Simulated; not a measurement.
Runs of the program on MnAu. Symmetry: Pm-3m, No. 221, cubic system. The conventional cell has a = 3.208 Å, b = 3.208 Å, c = 3.208 Å, α = 90.00°, β = 90.00°, γ = 90.00°. Au (site symmetry m-3m) is surrounded by 8 Mn at 2.78 Å. Around Mn (site symmetry m-3m) lie 8 Au at 2.78 Å. The cell comes from a database or a generator and needn't be the stable form of this composition.

| task | level | spin | cell | cutoff (eV) | points for each segment of the path | gap on the mesh (eV) | pressure (GPa) | moment (μB) | relaxed volume (Å³/atom) |
| --- | --- | --- | --- | --- | --- | --- | --- | --- | --- |
| relaxation of cell and atoms | HF | collinear, ferromagnetic start | relaxed | 420 | - | none | 0.0 | (a) | 20.50 |
| band structure | HSE03 | collinear, ferromagnetic start | as given | 420 | 4 | none | (d) | 4.53 | - |
| single point | HF | collinear, ferromagnetic start | as given | 420 | - | none | 23.2 | 4.53 | - |
| single point | r2SCAN0 | collinear, ferromagnetic start | as given | 500 | - | none | 2.8 | 4.53 | - |
| relaxation of cell and atoms | HSEsol | collinear, ferromagnetic start | relaxed | 420 | - | none | 0.0 | 4.53 | 16.45 |
| single point | HSE06 | non-collinear, ferromagnetic start, SOC | as given | 420 | - | none | (b) | - | - |
| relaxation of cell and atoms | HSE03 | collinear, ferromagnetic start | relaxed | 420 | - | none | 0.0 | 4.53 | 17.03 |
| single point | r2SCAN50 | collinear, ferromagnetic start | as given | 500 | - | none | (c) | 4.53 | - |
| single point | r2SCANh | collinear, ferromagnetic start | as given | 500 | - | none | 1.8 | 4.53 | - |
| band structure | HSEsol | collinear, ferromagnetic start | as given | 420 | 4 | none | -0.5 | 4.53 | - |

Alike in all rows: potentials or basis built-in PAW; k mesh 4 × 4 × 4; smearing fermi-dirac 0.05 eV; the mesh is coarse, so values aren't converged.

Question: Estimate the missing entries.

Answer: (a) 4.72; (b) 3.0; (c) 4.3; (d) 4.1.

Caveats: all runs use coarse meshes; the magnetic or orbital state may not be the lowest; the PAW data sets come from PBE, with cores solved anew for the run's functional, which leaves a small shift of forces and pressure; the thresholds are loose for stress (some runs); the plane-wave basis is chosen anew once the cell has moved, so the energies of steps on either side of that aren't comparable (some runs); spin-orbit coupling is left out, which moves the levels of the heavy elements (some runs); the volume moved by over 15 % (some runs); so large a pressure means that the cell lies far from this level's equilibrium, or that cutoff or potentials fall short (some runs).

A k mesh can miss the band edges, and rows without SOC leave out spin-orbit coupling on Au.

A gap of «none» marks a metal or a gap under the smearing width.

Run times: 10 timed runs behind this (inputs of 2 atoms) took 19 s to 1.8 min of wall time each (median 34 s), on 2 threads of various AMD EPYC and Arm Neoverse processors, plus one NVIDIA H100 GPU for 7 of the runs. For example: r2SCANh single point, 19 s on one NVIDIA H100 GPU, with 2 threads; r2SCAN50 single point, 26 s on one NVIDIA H100 GPU, with 2 threads; HSEsol band structure, 30 s on one NVIDIA H100 GPU, with 2 threads; HSE03 band structure, 39 s on one NVIDIA H100 GPU, with 2 threads; HSE03 cell relaxation, 76 s on one NVIDIA H100 GPU, with 2 threads; HF cell relaxation, 1.8 min on one NVIDIA H100 GPU, with 2 threads. The times give a sense of scale, and aren't a controlled comparison. The hosts were shared, so the times are rough. The program was a development build.
